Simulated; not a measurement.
**One input on several machines: r2SCAN with bands and DOS, ThSi (Pnma)**

The runs below are of the program on an Arm Neoverse N1 node (56 of its 64 cores, memory capped at 64 GiB); a node with eight NVIDIA H100 80GB cards and 96 AMD EPYC 7R13 cores, one at a time and with no other job on the machine; times are wall-clock times from launch to exit. Times and memory are rounded to two significant figures, and ratios are formed from the unrounded values. A row is a single run, so small differences between rows aren't established. Precision is the program's default, which can work at lower precision in parts of a run. Card memory is the largest of readings taken every 0.4 s, so short peaks can be missed, and it isn't given for runs under about 3 s. It shows what a run took, which needn't be the least that it can run in: the program holds more work at once where threads and free memory allow.

Commands are shown without the flags for output files and display.

The PAW files were made with PBE. For this functional the program regenerates the frozen cores at set-up.

```
atoms                                                              : 8
valence electrons                                                  : 64
cell volume                                                        : 192.6 Å³
cutoff (chosen by the program)                                     : 500 eV
k mesh                                                             : 8×16×11
k points solved                                                    : 270
symmetry operations used (translations within a supercell counted) : 8
plane waves at Γ                                                   : 4891
dense FFT grid                                                     : 72×40×54
bands at the start                                                 : 40
spin                                                               : none
first density                                                      : atoms corrected by the program's trained network
```

The input file:

```yaml
crystal:
  lattice:
    - [7.880000, 0.000000, 0.000000]
    - [0.000000, 4.150000, 0.000000]
    - [0.000000, 0.000000, 5.890000]
  atoms:
    - { symbol: Th, position: [0.180000, 0.250000, 0.130000] }
    - { symbol: Th, position: [0.820000, 0.750000, 0.870000] }
    - { symbol: Th, position: [0.320000, 0.750000, 0.630000] }
    - { symbol: Th, position: [0.680000, 0.250000, 0.370000] }
    - { symbol: Si, position: [0.030000, 0.250000, 0.610000] }
    - { symbol: Si, position: [0.970000, 0.750000, 0.390000] }
    - { symbol: Si, position: [0.470000, 0.750000, 0.110000] }
    - { symbol: Si, position: [0.530000, 0.250000, 0.890000] }
kpoints:
  mp_grid: { grid: [8, 16, 11] }
  band_path: { path: [[0, 0, 0], [0.5, 0, 0], [0.5, 0.5, 0], [0, 0, 0], [0.5, 0.5, 0.5]], npoints: 30 }
basis: { ecutrho_ratio: 6 }
hamiltonian:
  xc: r2scan
scf:
  occupations: { method: fermi_dirac, width: 0.05 }
  eigensolver: { kind: davidson }
output: { eigenvalues: true, dos: {} }
```

```csv
machine share,command,wall time,SCF clock,outside it,CPU time,SCF iterations,threads,host memory (GiB),fullest card (GiB),remarks
1 × H100,dft run input.yaml --backend cuda --devices 1,7.9 s,5.7 s,2.2 s,90 s,8,96,1.9,23,band table 1.2 s
"56 threads, Neoverse N1",taskset -c 8-63 dft run input.yaml --backend cpu --max-ram 64GiB,19 s,18 s,0.69 s,17 min,8,56,5.4,,band table 3.9 s
```

The SCF clock is the program's own. It runs from the start of the first SCF loop to the final result and holds forces, stress, later SCFs and response steps. Outside it lie start-up, exit and the set-up ahead of the first loop, which depends on the cell and the method.

SCF iterations are those that the program logged, summed over all steps and exchange cycles of a run; an SCF made in search of a lower state can go uncounted. The k points are those of the first SCF; band paths, strained cells and response steps solve further ones.

«band table a s»: behind the SCF the program solved its bands further for a band table, asked for or not, which took a s of the SCF clock (told where that is 5 % of it or more).

Among these rows the slowest by wall time (56 threads, Neoverse N1) takes 2.4 times as long as the fastest (1 × H100). Up to 28 % of a wall time lies outside the SCF clock (1 × H100), so the wall times show the speed at the clocked work only in part. On the SCF clock alone the slowest (56 threads, Neoverse N1) takes 3.2 times as long as the fastest (1 × H100).

**Question.** How long does the same input take on 4 × H100 (dft run input.yaml --backend cuda --devices 4)?

**Answer.** 6.9 s, in 8 SCF iterations, 0.88 times the time on 1 × H100; peak host memory 3.6 GiB, 8.7 GiB on the fullest card. Of the wall time 2.8 s is on the SCF clock and 4.2 s outside. On the SCF clock alone it is 0.49 times that on 1 × H100 (2.8 s against 5.7 s). The cards share k points, with 4 pools of 24 host workers by the log's list (its own count of threads can differ). Remarks: band table 0.56 s.
